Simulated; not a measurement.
MnS: relaxation of cell and atoms with LDA

The system is MnS.

```xyz
2
Lattice="1.8300 1.0565 2.9709 -1.8300 1.0565 2.9709 0.0000 -2.1131 2.9709" Properties=species:S:1:pos:R:3 pbc="T T T"
Mn    0.0000    0.0000    0.0000
S     0.0000    0.0000    4.4564
```

The cell is a database's computed one.

- Program: an electronic-structure code
- Task: relaxation of cell and atoms
- Functional: LDA
- Potentials or basis: built-in PAW
- Cutoff: 420 eV (not typed: the program's choice for these potentials)
- k mesh: 7 × 7 × 7
- Occupations: fermi-dirac, width 0.05 eV
- Spin: collinear spin, ferromagnetic start
- Starting moments: [4.0, 0.0] μB
- Target pressure: 10 GPa
- Target pressure (GPa): 10

| Item | Value |
| --- | --- |
| Relaxed volume | 12.52 Å³/atom |
| Relaxed cell | a = 3.284 Å, b = 3.284 Å, c = 3.284 Å, α = 60.00°, β = 60.00°, γ = 60.00° |
| Space group after relaxing (to 0.05 Å) | Fm-3m (No. 225) |
| Energy change on relaxing (the enthalpy is what falls) | -112.7 meV/atom |
| Ionic steps | 7 |
| Pressure after relaxing | 10.0 GPa |
| Band gap on the k mesh | none (metal or under the smearing width) |
| Net moment | 3.09 μB per cell |
| Absolute moment | 3.10 μB per cell |
| Site moments | Mn +2.73; S +0.08 μB |

Step by step:
```tsv
step	energy change (eV)	largest force (eV/Å)	volume (Å³)
1	0.0000	0.0000	34.47
2	-0.2373	0.0000	29.70
3	-0.2463	0.0000	25.40
4	-0.2046	0.0000	24.72
5	-0.2252	0.0000	25.02
6	-0.2267	0.0000	25.04
7	-0.2253	0.0000	25.04
```

Final structure:
```
Mn S
1.0
     1.64203    0.94802    2.68115
    -1.64203    0.94802    2.68115
     0.00000   -1.89605    2.68115
Mn S
1 1
Cartesian
  0.0000 0.0000 0.0000
  0.0000 0.0000 4.0217
```

Levels at points of the mesh, in eV from the Fermi level:
Spin up:
```csv
k point,band 10,band 11,band 12,band 13,band 14,band 15
"(0.00, 0.00, 0.00)",-2.94,-1.87,-1.87,-1.86,5.34,9.83
```
Spin down:
| k point | band 5 | band 6 | band 7 | band 8 | band 9 | band 10 | band 11 | band 12 | band 13 | band 14 |
| --- | --- | --- | --- | --- | --- | --- | --- | --- | --- | --- |
| (0.00, 0.00, 0.00) | -16.62 | -1.65 | -1.65 | -1.64 | -0.98 | -0.98 | -0.98 | -0.85 | -0.85 | 5.83 |

Run time: 11 s on 2 threads of Arm Neoverse V2, with other jobs on the host, peak memory 0.33 GiB.

Caveat: the volume moved by over 15 %; the plane-wave basis is chosen anew once the cell has moved, so the energies of steps on either side of that aren't comparable; a cell with one magnetic atom can't hold antiferromagnetic order, which such compounds often take; semilocal functionals often make such compounds metallic where correlation or magnetic order opens a gap, which also shifts bond lengths; the PAW data sets come from PBE, with cores solved anew for the run's functional, which leaves a small shift of forces and pressure. With open d or f shells a metallic result of LDA can be an artefact of self-interaction; +U or a hybrid may open a gap.
